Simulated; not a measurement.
## AlGaP2: equation of state with PBE

AlGaP2:

```xyz
4
Lattice="3.8655 0.0000 0.0000 0.0000 3.8655 0.0000 0.0000 0.0000 5.4556" Properties=species:S:1:pos:R:3 pbc="T T T"
Ga    0.0000    0.0000    0.0000
P     1.9327    0.0000    4.0896
P     0.0000    1.9327    1.3660
Al    1.9327    1.9327    2.7278
```

The cell comes from a database or a generator and needn't be the stable form of this composition.

```
Program             : unnamed code
Task                : equation of state
Functional          : PBE
Potentials or basis : all-electron LAPW, scalar-relativistic
Basis error allowed : 0.001 eV/atom
k mesh              : 7 × 7 × 5
Occupations         : fermi-dirac, width 0.05 eV
Spin                : no spin polarisation
```

```yaml
Equilibrium_volume: 20.88 Å³/atom
Bulk_modulus_at_fixed_shape_and_positions: 80 GPa
Pressure_derivative_of_the_bulk_modulus: 4.3
```

Energy against volume, from the lowest point:
```
volume (Å³/atom)  energy (meV/atom)
          19.157              40.90
          19.564              22.90
          19.972              10.44
          20.379               2.97
          20.787               0.00
          21.195               1.08
          21.602               5.81
```

All runs of the series together: 2.4 min on 2 threads of Arm Neoverse V2, on a shared host.

Caveat: the cell was scaled at fixed shape and fractional positions, which overstates the stiffness of a crystal with free parameters, most of all of layers and chains.
